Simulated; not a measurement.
# C3N4: gradients and densities at the nuclei, part 3 of 3

Aim: the electric field gradients, contact densities and, where there is spin, contact fields at the nuclei of C3N4, and how far they depend on positions and on the level of theory. The cell is a computed entry of the Materials Project. Planned: a single point, then r2SCAN, then a check of xc_grid with ecutwfc.

DFT, PBE, plane-wave PAW, default files, scalar-relativistic, as far as a step names no other. The steps go on from the part before.

## Step 4: Trying other settings (basis.xc_grid = 3, basis.ecutwfc = 200 eV)

File input.yaml:

```yaml
crystal:
  lattice:
    - [7.1345423322, 0.0, 0.0]
    - [-3.5672711661, 6.1786949041, 0.0]
    - [0.0, 0.0, 7.03989]
  atoms:
    - { symbol: C, position: [0.095192, 0.547596, 0.0] }
    - { symbol: C, position: [0.452404, 0.904808, 0.0] }
    - { symbol: C, position: [0.452404, 0.547596, 0.0] }
    - { symbol: C, position: [0.779375, 0.55875, 0.0] }
    - { symbol: C, position: [0.779375, 0.220625, 0.0] }
    - { symbol: C, position: [0.44125, 0.220625, 0.0] }
    - { symbol: C, position: [0.1124745, 0.224949, 0.5] }
    - { symbol: C, position: [0.1124745, 0.8875255, 0.5] }
    - { symbol: C, position: [0.775051, 0.8875255, 0.5] }
    - { symbol: C, position: [0.786399, 0.213601, 0.5] }
    - { symbol: C, position: [0.427202, 0.213601, 0.5] }
    - { symbol: C, position: [0.786399, 0.572798, 0.5] }
    - { symbol: "N", position: [0.3333333333, 0.6666666667, 0.0] }
    - { symbol: "N", position: [0.668429, 0.005273, 0.0] }
    - { symbol: "N", position: [0.336844, 0.331571, 0.0] }
    - { symbol: "N", position: [0.994727, 0.663156, 0.0] }
    - { symbol: "N", position: [0.6666666667, 0.3333333333, 0.0] }
    - { symbol: "N", position: [0.001953, 0.329745, 0.5] }
    - { symbol: "N", position: [0.327792, 0.998047, 0.5] }
    - { symbol: "N", position: [0.670255, 0.672208, 0.5] }
    - { symbol: "N", position: [0.0, 0.0, 0.5] }
    - { symbol: "N", position: [0.6666666667, 0.3333333333, 0.5] }
    - { symbol: "N", position: [0.994727, 0.331571, 0.0] }
    - { symbol: "N", position: [0.336844, 0.005273, 0.0] }
    - { symbol: "N", position: [0.668429, 0.663156, 0.0] }
    - { symbol: "N", position: [0.670255, 0.998047, 0.5] }
    - { symbol: "N", position: [0.327792, 0.329745, 0.5] }
    - { symbol: "N", position: [0.001953, 0.672208, 0.5] }
kpoints:
  mp_grid: { grid: [5, 5, 4] }
scf:
  occupations: { method: fermi_dirac, width: 0.02 }
hamiltonian:
  xc: pbe
  pseudopotentials: { kind: paw }
output:
  forces: true
  stress: true
  populations: true
  efg:
    quadrupole_moments_barn: { "N": 0.02044 }
    contact_densities: true
basis:
  xc_grid: 3
  ecutwfc: "200 eV"
```

Started as:

```
dft run input.yaml --threads 1 --pin off --max-ram 2560MiB --backend cpu --events-out ev --progress --plain --runs-dir out
```

What it wrote:

```text
Warning: basis.ecutwfc = 200 eV is below the records' recommended 420 eV, and the density's cutoff is lower with it unless basis.ecutrho_ratio is high enough to keep the records' density cutoff: compare with a run at a higher cutoff
Warning: RAYON_NUM_THREADS=1 ignored (pool sized by the plan → 1); use --threads N
Engine: dft, aarch64-unknown-linux-gnu
Pseudopotentials: kind: paw
Pseudopotential: C, paw, valence charge 4, recommended cutoff 420 eV (normal), C.paw
Pseudopotential: N, paw, valence charge 5, recommended cutoff 420 eV (normal), N.paw
Functional definition: PBE
  parameter kappa = 0.804
  parameter beta = 0.06672455060314922
  exchange = pbe_x(kappa = kappa, mu = beta*pi^2/3)
  correlation = pbe_c(beta = beta)
Crystal: 28 atoms, lattice volume = 310.334 Å³
Basis set: ecut = 200 eV, 2027 PW (Γ), exchange–correlation on 108×108×108 points (27 copies of the dense FFT grid, shifted against one another)
Bands: 92, of which v1, the nominal top of the filled ones, is band 64 counted from 1 (63 counted from 0)
Symmetry: 12 space group operations
Space group: P-6m2 (ITA 187), of the structure as read, at distance tolerance 6.8e-5 Å
k-points: 15 of 100 (time reversal used)
Non-local potential: C, projectors of the file, l = 0: 2, l = 1: 2, l = 2: 1
Non-local potential: N, projectors of the file, l = 0: 2, l = 1: 2, l = 2: 1
PAW form: soft (Blöchl's): semilocal exchange-correlation on the pseudo side does not see the compensation charge
PAW one-centre angular grid: C, 110 points (default); XC on 64 Gauss nodes
PAW one-centre angular grid: N, 110 points (default); XC on 64 Gauss nodes
Initial density: superposition of atomic densities (neutral atoms: chi_scale 0, normalization atom), corrected by the library's trained network
Initial wavefunctions: pseudopotential atomic-orbital guess
Functional: x = pbe(κ = 0.804, μ = 0.2195149727645171), c = pbe(β = 0.06672455060314922)
SCF iter   1: F=—  HF=-9070.808290 eV  |F-HF|=—  |Δ(HF+E_count)|=         —  Δρ=8.02e-2  dr2=7.67e0  ethr=1.77e-3  ⟨swp⟩=6.7  Hψ=6222  notcnv=0  defer=104
preconditioner: auto → Resta (q_TF=auto, 2.354 Å⁻¹)  ε∞=3.2  [insulator: Δε(μ)=1.306 eV  Ē_g=16.005 eV  σ=0.020 eV  W_gap=1.00  n_scr=70 (ndim 8)  ℏωp=23.8 eV  f_vac=0.182  D(μ)=0.00/eV (n_scr^D=0)  ε∞_Penn≈3.2]
SCF iter   2: F=—  HF=-9068.480039 eV  |F-HF|=—  |Δ(HF+E_count)|=    2.33e0  Δρ=3.62e-2  dr2=1.28e0  ethr=1.77e-3  ⟨swp⟩=2.0  Hψ=2642  notcnv=0  defer=328
SCF iter   3: F=—  HF=-9068.117523 eV  |F-HF|=—  |Δ(HF+E_count)|=   3.63e-1  Δρ=8.54e-3  dr2=7.64e-2  ethr=1.00e-3  ⟨swp⟩=3.0  Hψ=2104  notcnv=0  defer=328
SCF iter   4: F=—  HF=-9068.104850 eV  |F-HF|=—  |Δ(HF+E_count)|=   1.27e-2  Δρ=1.69e-3  dr2=4.91e-3  ethr=5.97e-5  ⟨swp⟩=2.0  Hψ=2082  notcnv=0  defer=328
SCF iter   5: F=—  HF=-9068.105357 eV  |F-HF|=—  |Δ(HF+E_count)|=   5.08e-4  Δρ=5.90e-4  dr2=1.28e-3  ethr=3.84e-6  ⟨swp⟩=2.4  Hψ=2413  notcnv=0  defer=328
SCF iter   6: F=—  HF=-9068.105106 eV  |F-HF|=—  |Δ(HF+E_count)|=   2.51e-4  Δρ=1.14e-4  dr2=7.96e-5  ethr=1.00e-6  ⟨swp⟩=2.0  Hψ=1934  notcnv=0  defer=328
SCF iter   7: F=—  HF=-9068.112762 eV  |F-HF|=—  |Δ(HF+E_count)|=   7.66e-3  Δρ=4.58e-5  dr2=1.00e-5  ethr=6.22e-8  ⟨swp⟩=2.0  Hψ=2098  notcnv=0  defer=328
SCF iter   8: F=—  HF=-9068.112766 eV  |F-HF|=—  |Δ(HF+E_count)|=   3.24e-6  Δρ=1.71e-5  dr2=9.81e-7  ethr=7.81e-9  ⟨swp⟩=2.0  Hψ=1834  notcnv=0  defer=328
SCF iter   9: F=—  HF=-9068.112767 eV  |F-HF|=—  |Δ(HF+E_count)|=   1.74e-6  Δρ=6.14e-6  dr2=1.51e-7  ethr=7.66e-10  ⟨swp⟩=2.0  Hψ=1977  notcnv=0  defer=328
SCF iter  10: F=-9068.112767 eV  HF=-9068.112767 eV  |F-HF|=1.45e-8  |Δ(HF+E_count)|=  1.71e-10  Δρ=2.89e-6  dr2=3.35e-8  ethr=7.81e-11  ⟨swp⟩=14.7  Hψ=7869  notcnv=0
SCF 1 converged in 10 iterations: F = -9068.112767 eV  dr2 = 3.35e-8
SCF converged after 10 iterations
Free energy (F): -9068.112767 eV
Harris-Foulkes:  -9068.112767 eV  (|F-HF|=1.45e-8)
Internal energy: -9068.112767 eV  (E = F + TS)
E sigma→0 (E₀):  -9068.112767 eV
Fermi energy:    4.746380 eV
--- Per-component energies (eV) ---
  E_band       = -741.569841
  E_kinetic    = 3271.124841
  E_local      = -8068.599375  (includes V_loc(G=0)·N_el)
  E_nonlocal   = 876.528378
  E_hartree    = 2735.077127
  E_xc         = -1573.125914
  E_vxc        = -1980.697056  (∫ρ·V_xc dr)
  E_paw        = -3158.322985  (= ΣΔE_a)
  E_vpaw       = -310.127670  (= ΣTr[D̂ρ^β])
  E_aug_tail   = 0.047526  (compensation charges beyond the density's cutoff)
  E_ewald      = -3150.842365
  E_smearing   = -0.000000  (= −TS)
  E_closure    = 0.000000  (closes the sum)
  Σ components = -9068.112767   (vs F -9068.112767, Δ=0.00e0)
--- Forces (eV/Å), atoms counted from 1 ---
  atom   1  C     -1.36680395    -0.78912463     0.00000000
  atom   2  C      0.00000000     1.57824926     0.00000000
  atom   3  C      1.36680395    -0.78912463    -0.00000000
  atom   4  C      0.00000000     0.35768914     0.00000000
  atom   5  C      0.30976788    -0.17884457     0.00000000
  atom   6  C     -0.30976788    -0.17884457     0.00000000
  atom   7  C      0.00000000     0.30128672     0.00000000
  atom   8  C      0.26092195    -0.15064336     0.00000000
  atom   9  C     -0.26092195    -0.15064336     0.00000000
  atom  10  C      1.43599180    -0.82907025    -0.00000000
  atom  11  C     -1.43599180    -0.82907025     0.00000000
  atom  12  C      0.00000000     1.65814051     0.00000000
  atom  13  N     -0.00000000     0.00000000    -0.00000000
  atom  14  N      0.36855470    -0.23904983    -0.00000000
  atom  15  N     -0.39130058    -0.19965282    -0.00000000
  atom  16  N      0.02274588     0.43870265    -0.00000000
  atom  17  N     -0.00000000     0.00000000    -0.00000000
  atom  18  N     -0.08300627     0.42234031     0.00000000
  atom  19  N      0.40726058    -0.13928462     0.00000000
  atom  20  N     -0.32425431    -0.28305570     0.00000000
  atom  21  N     -0.00000000     0.00000000    -0.00000000
  atom  22  N     -0.00000000     0.00000000    -0.00000000
  atom  23  N      0.39130058    -0.19965282     0.00000000
  atom  24  N     -0.36855470    -0.23904983     0.00000000
  atom  25  N     -0.02274588     0.43870265     0.00000000
  atom  26  N     -0.40726058    -0.13928462    -0.00000000
  atom  27  N      0.08300627     0.42234031    -0.00000000
  atom  28  N      0.32425431    -0.28305570    -0.00000000
  max |Σ_I F_I| component: 6.66e-16 eV/Å
--- Stress (GPa, compression-positive) ---
        3.173704       0.000000      -0.000000
        0.000000       3.173704       0.000000
       -0.000000       0.000000       1.924555
  P = ⅓ Tr σ = 2.7573 GPa (27.573 kbar)
--- PAW observables at the nuclei: V_zz in 10²¹ V/m², potentials from the cell's mean, atoms counted from 1 ---
  atom   1  C  V_zz =    -0.887167   η = 0.1697   by run symmetry: allowed
            electrostatic potential = -404.699892 V   contact ρ = 867.823184 e/Å³
  atom   2  C  V_zz =    -0.887167   η = 0.1697   by run symmetry: allowed
            electrostatic potential = -404.699892 V   contact ρ = 867.823183 e/Å³
  atom   3  C  V_zz =    -0.887167   η = 0.1697   by run symmetry: allowed
            electrostatic potential = -404.699892 V   contact ρ = 867.823184 e/Å³
  atom   4  C  V_zz =    -1.472354   η = 0.3577   by run symmetry: allowed
            electrostatic potential = -404.978775 V   contact ρ = 868.277775 e/Å³
  atom   5  C  V_zz =    -1.472354   η = 0.3577   by run symmetry: allowed
            electrostatic potential = -404.978775 V   contact ρ = 868.277776 e/Å³
  atom   6  C  V_zz =    -1.472354   η = 0.3577   by run symmetry: allowed
            electrostatic potential = -404.978775 V   contact ρ = 868.277776 e/Å³
  atom   7  C  V_zz =    -1.446553   η = 0.3220   by run symmetry: allowed
            electrostatic potential = -404.988423 V   contact ρ = 868.265763 e/Å³
  atom   8  C  V_zz =    -1.446553   η = 0.3220   by run symmetry: allowed
            electrostatic potential = -404.988423 V   contact ρ = 868.265764 e/Å³
  atom   9  C  V_zz =    -1.446553   η = 0.3220   by run symmetry: allowed
            electrostatic potential = -404.988423 V   contact ρ = 868.265764 e/Å³
  atom  10  C  V_zz =    -0.937987   η = 0.3048   by run symmetry: allowed
            electrostatic potential = -404.684293 V   contact ρ = 867.844322 e/Å³
  atom  11  C  V_zz =    -0.937987   η = 0.3048   by run symmetry: allowed
            electrostatic potential = -404.684293 V   contact ρ = 867.844322 e/Å³
  atom  12  C  V_zz =    -0.937987   η = 0.3048   by run symmetry: allowed
            electrostatic potential = -404.684293 V   contact ρ = 867.844321 e/Å³
  atom  13  N  V_zz =    -6.346043   η = 0.0000   by run symmetry: allowed   C_q = -3.1364 MHz
            electrostatic potential = -502.524896 V   contact ρ = 1412.943987 e/Å³
  atom  14  N  V_zz =    -6.753290   η = 0.4602   by run symmetry: allowed   C_q = -3.3377 MHz
            electrostatic potential = -505.503864 V   contact ρ = 1416.108434 e/Å³
  atom  15  N  V_zz =    -6.753290   η = 0.4602   by run symmetry: allowed   C_q = -3.3377 MHz
            electrostatic potential = -505.503864 V   contact ρ = 1416.108434 e/Å³
  atom  16  N  V_zz =    -6.753290   η = 0.4602   by run symmetry: allowed   C_q = -3.3377 MHz
            electrostatic potential = -505.503864 V   contact ρ = 1416.108434 e/Å³
  atom  17  N  V_zz =    -2.296399   η = 0.0000   by run symmetry: allowed   C_q = -1.1350 MHz
            electrostatic potential = -502.591139 V   contact ρ = 1413.813349 e/Å³
  atom  18  N  V_zz =    -6.753692   η = 0.4460   by run symmetry: allowed   C_q = -3.3379 MHz
            electrostatic potential = -505.490449 V   contact ρ = 1416.138027 e/Å³
  atom  19  N  V_zz =    -6.753692   η = 0.4460   by run symmetry: allowed   C_q = -3.3379 MHz
            electrostatic potential = -505.490449 V   contact ρ = 1416.138027 e/Å³
  atom  20  N  V_zz =    -6.753692   η = 0.4460   by run symmetry: allowed   C_q = -3.3379 MHz
            electrostatic potential = -505.490449 V   contact ρ = 1416.138027 e/Å³
  atom  21  N  V_zz =    -2.224843   η = 0.0000   by run symmetry: allowed   C_q = -1.0996 MHz
            electrostatic potential = -502.594954 V   contact ρ = 1413.782795 e/Å³
  atom  22  N  V_zz =    -6.361878   η = 0.0000   by run symmetry: allowed   C_q = -3.1443 MHz
            electrostatic potential = -502.466925 V   contact ρ = 1413.041807 e/Å³
  atom  23  N  V_zz =    -6.753290   η = 0.4602   by run symmetry: allowed   C_q = -3.3377 MHz
            electrostatic potential = -505.503864 V   contact ρ = 1416.108434 e/Å³
  atom  24  N  V_zz =    -6.753290   η = 0.4602   by run symmetry: allowed   C_q = -3.3377 MHz
            electrostatic potential = -505.503864 V   contact ρ = 1416.108434 e/Å³
  atom  25  N  V_zz =    -6.753290   η = 0.4602   by run symmetry: allowed   C_q = -3.3377 MHz
            electrostatic potential = -505.503864 V   contact ρ = 1416.108434 e/Å³
  atom  26  N  V_zz =    -6.753692   η = 0.4460   by run symmetry: allowed   C_q = -3.3379 MHz
            electrostatic potential = -505.490449 V   contact ρ = 1416.138027 e/Å³
  atom  27  N  V_zz =    -6.753692   η = 0.4460   by run symmetry: allowed   C_q = -3.3379 MHz
            electrostatic potential = -505.490449 V   contact ρ = 1416.138027 e/Å³
  atom  28  N  V_zz =    -6.753692   η = 0.4460   by run symmetry: allowed   C_q = -3.3379 MHz
            electrostatic potential = -505.490449 V   contact ρ = 1416.138027 e/Å³
--- Band table (eV; the first three rows and the last of 15) ---
  k-point 0: bands = ["-19.4863", "-19.4265", "-17.1257", "-17.0828", "-17.0143", "-17.0143", "-16.9489", "-16.9489", "-15.1454", "-15.1454", "-15.1036", "-15.1036", "-14.1564", "-14.1218", "-13.1781", "-13.1159", "-9.3578", "-9.3578", "-9.3188", "-9.3188", "-8.3915", "-8.3322", "-7.7003", "-7.7003", "-7.6356", "-7.6356", "-6.0848", "-6.0848", "-6.0643", "-6.0643", "-4.9714", "-4.0035", "-3.8081", "-3.7028", "-2.5193", "-2.5193", "-2.4067", "-2.4067", "-2.2500", "-2.1460", "-2.1460", "-1.8856", "-1.6729", "-1.6729", "-1.0163", "-0.9703", "0.0523", "0.0523", "0.2641", "0.2641", "0.4567", "0.4567", "0.4858", "0.4858", "1.4451", "2.0582", "2.8110", "3.2948", "3.2948", "3.3334", "3.3334", "3.7648", "3.9700", "4.1069", "6.2498", "6.2498", "6.5519", "6.5519", "6.9183", "7.5528", "8.1033", "9.1357", "9.1357", "9.6192", "9.7590", "9.7590", "9.8989", "10.6051", "10.6051", "10.8578", "10.8578", "11.0802", "11.4974", "11.5470", "11.8713", "11.8713", "11.8976", "12.3022", "12.3022", "12.3174", "12.6506", "12.8713"]
  k-point 1: bands = ["-19.4760", "-19.4321", "-17.1203", "-17.0820", "-17.0046", "-17.0046", "-16.9545", "-16.9545", "-15.1407", "-15.1407", "-15.1055", "-15.1055", "-14.1552", "-14.1217", "-13.1695", "-13.1139", "-9.3717", "-9.3717", "-9.3140", "-9.3140", "-8.3630", "-8.3180", "-7.7114", "-7.7114", "-7.6645", "-7.6645", "-6.0766", "-6.0766", "-6.0453", "-6.0453", "-4.8238", "-4.0263", "-3.6585", "-3.6304", "-2.4275", "-2.4275", "-2.3650", "-2.3650", "-2.1304", "-1.9760", "-1.9760", "-1.8730", "-1.6000", "-1.6000", "-0.9643", "-0.9194", "0.0748", "0.0748", "0.2564", "0.2564", "0.4861", "0.4861", "0.5357", "0.5357", "1.6015", "1.8977", "3.0382", "3.3256", "3.3256", "3.3616", "3.3616", "3.5053", "4.1025", "4.1666", "6.3152", "6.3152", "6.5361", "6.5361", "7.0685", "7.3973", "8.5676", "9.3047", "9.3047", "9.6163", "9.6163", "9.6478", "9.9392", "10.7390", "10.7390", "10.8939", "10.8939", "10.9751", "11.4438", "11.5202", "11.6188", "12.0748", "12.2436", "12.2436", "12.5400", "12.5400", "12.6779", "13.1653"]
  k-point 2: bands = ["-19.4567", "-19.4522", "-17.1188", "-17.0852", "-17.0005", "-17.0005", "-16.9604", "-16.9604", "-15.1411", "-15.1411", "-15.1106", "-15.1106", "-14.1541", "-14.1388", "-13.1663", "-13.1200", "-9.3960", "-9.3960", "-9.3670", "-9.3670", "-8.4124", "-8.3999", "-7.7398", "-7.7398", "-7.7187", "-7.7187", "-6.0798", "-6.0798", "-6.0786", "-6.0786", "-4.4479", "-4.4169", "-3.6615", "-3.6335", "-2.3534", "-2.3534", "-2.3527", "-2.3527", "-2.0046", "-1.9141", "-1.7266", "-1.7266", "-1.7015", "-1.7015", "-0.9855", "-0.9621", "0.1341", "0.1341", "0.1408", "0.1408", "0.4980", "0.4980", "0.5125", "0.5125", "1.6960", "1.7336", "3.2372", "3.2618", "3.3693", "3.3693", "3.4049", "3.4049", "4.1396", "4.1752", "6.3450", "6.3450", "6.3541", "6.3541", "7.0754", "7.1132", "9.2786", "9.2786", "9.3254", "9.3254", "9.4147", "9.4436", "10.0828", "10.2685", "10.7949", "10.7949", "10.8618", "10.8618", "11.3160", "11.5200", "11.6701", "11.9207", "12.8809", "12.8809", "12.9510", "12.9510", "13.2829", "13.2829"]
  k-point 14: bands = ["-19.3181", "-19.3137", "-18.0366", "-17.9823", "-17.1130", "-17.0745", "-15.8366", "-15.8186", "-15.2203", "-15.1958", "-14.8245", "-14.7920", "-14.1810", "-14.1446", "-13.5150", "-13.4686", "-10.3331", "-10.3105", "-10.0381", "-10.0171", "-8.5269", "-8.5082", "-6.5051", "-6.4967", "-6.1611", "-6.1476", "-5.8666", "-5.8289", "-5.1295", "-5.1112", "-4.5433", "-4.5329", "-4.1941", "-4.1294", "-3.8178", "-3.7806", "-3.1897", "-3.1069", "-3.0243", "-2.9623", "-1.9770", "-1.9469", "-0.7143", "-0.7030", "-0.4748", "-0.3919", "-0.0858", "-0.0286", "0.4195", "0.4308", "0.7233", "0.7342", "1.2365", "1.2635", "2.0517", "2.1625", "2.3372", "2.3535", "2.7195", "2.7365", "2.9156", "2.9540", "3.8250", "3.8392", "5.4889", "5.4953", "6.1905", "6.2100", "7.2960", "7.2998", "9.1879", "9.2061", "10.2010", "10.2479", "10.3113", "10.3830", "10.8059", "10.8191", "11.2584", "11.3762", "11.5061", "11.6015", "11.8799", "11.9134", "12.2601", "12.2813", "12.3863", "12.4786", "13.1080", "13.1266", "13.3918", "13.4442"]
--- Löwdin populations: 28 sites ---
  site symbol       q [e]
     0      C      3.5767
     1      C      3.5767
     2      C      3.5767
     3      C      3.5936
     4      C      3.5936
     5      C      3.5936
     6      C      3.5658
     7      C      3.5658
     8      C      3.5658
     9      C      3.6053
    10      C      3.6053
    11      C      3.6053
    12      N      5.0748
    13      N      5.2506
    14      N      5.2506
    15      N      5.2506
    16      N      5.0996
    17      N      5.2470
    18      N      5.2470
    19      N      5.2470
    20      N      5.0746
    21      N      5.1151
    22      N      5.2506
    23      N      5.2506
    24      N      5.2506
    25      N      5.2470
    26      N      5.2470
    27      N      5.2470
  spilling = 0.012706 (of n_electrons = 128.000000)
```

It took 30 s on 1 thread of Arm Neoverse V1, shared host; peak memory 0.43 GiB.

At the end: gap on the mesh 1.18 eV, largest force 1.658 eV/Å, pressure 2.8 GPa.

What changed since step 2 (V_zz in 10²¹ V/m²):

| site | atoms | V_zz, PBE | V_zz, new settings | η, PBE | η, new settings |
| --- | --- | --- | --- | --- | --- |
| C1 | 1, 2, 3 | -2.00 | -0.89 | 0.62 | 0.17 |
| C4 | 4, 5, 6 | -2.59 | -1.47 | 0.29 | 0.36 |
| C7 | 7, 8, 9 | -2.57 | -1.45 | 0.34 | 0.32 |
| C10 | 10, 11, 12 | -2.06 | -0.94 | 0.47 | 0.30 |
| N13 | 13 | -8.26 | -6.35 | 0.00 | 0.00 |
| N14 | 14, 15, 16, … | -9.37 | -6.75 | 0.28 | 0.46 |
| N17 | 17 | -2.85 | -2.30 | 0.00 | 0.00 |
| N18 | 18, 19, 20, … | -9.38 | -6.75 | 0.27 | 0.45 |
| N21 | 21 | -2.75 | -2.22 | 0.00 | 0.00 |
| N22 | 22 | -8.28 | -6.36 | 0.00 | 0.00 |

The sizes of the gradients above 0.15 moved by 28 % in the median, 56 % at the site that moves most (small gradients counted from 0.15; C1, -2.00 to -0.89). The free energy moved by +2802.2 meV/atom. These settings are under the usual standard, and the error shows.

## Step 5: Simulated spectra, from step 2

¹⁴N (I = 1, Q = 20.44 mb) in zero field: pure quadrupole lines, for atoms at rest. Strengths are squared matrix elements for a powder, against the strongest line of the same site.

| site | count | line (MHz) | strength |
| --- | --- | --- | --- |
| N13 | 1 | 3.06 | 1.00 |
| N14 | 6 | 0.659 | 1.00 |
| N14 | 6 | 3.14 | 1.00 |
| N14 | 6 | 3.80 | 1.00 |
| N17 | 1 | 1.06 | 1.00 |
| N18 | 6 | 0.629 | 1.00 |
| N18 | 6 | 3.16 | 1.00 |
| N18 | 6 | 3.79 | 1.00 |
| N21 | 1 | 1.02 | 1.00 |
| N22 | 1 | 3.07 | 1.00 |

## Step 6: What came out

The summary covers parts 1 to 3.

| quantity | value |
| --- | --- |
| state (step 2) | gap on the mesh 1.18 eV, largest force 0.136 eV/Å, pressure -0.3 GPa |
| V_zz by site, step 2 (10²¹ V/m²) | N18 -9.38, C4 -2.59 (the largest of each element) |
| largest C_Q in size, step 2 | 4.64 MHz, ¹⁴N at N18 |
| step 3 (functional r2SCAN) against step 2 | 5 % in the median, 11 % at the site that moves most (small gradients counted from 0.15; C1, -2.00 to -2.22) |
| step 4 (basis.xc_grid = 3, basis.ecutwfc = 200 eV) against step 2 | 28 % in the median, 56 % at the site that moves most (small gradients counted from 0.15; C1, -2.00 to -0.89); coarse settings |

**Reading.** The largest gradient sits at N18 (2 C at 1.33 Å, angle 118°). Going from PBE to r2SCAN moves the gradients by up to 11 %. The ¹⁴N zero-field lines reach up to 3.80 MHz, for nuclei at rest; thermal motion mostly lowers such lines a little.

The gaps are Kohn-Sham values of a semilocal functional, not quasiparticle or optical gaps. Such gaps usually fall short of the measured ones.
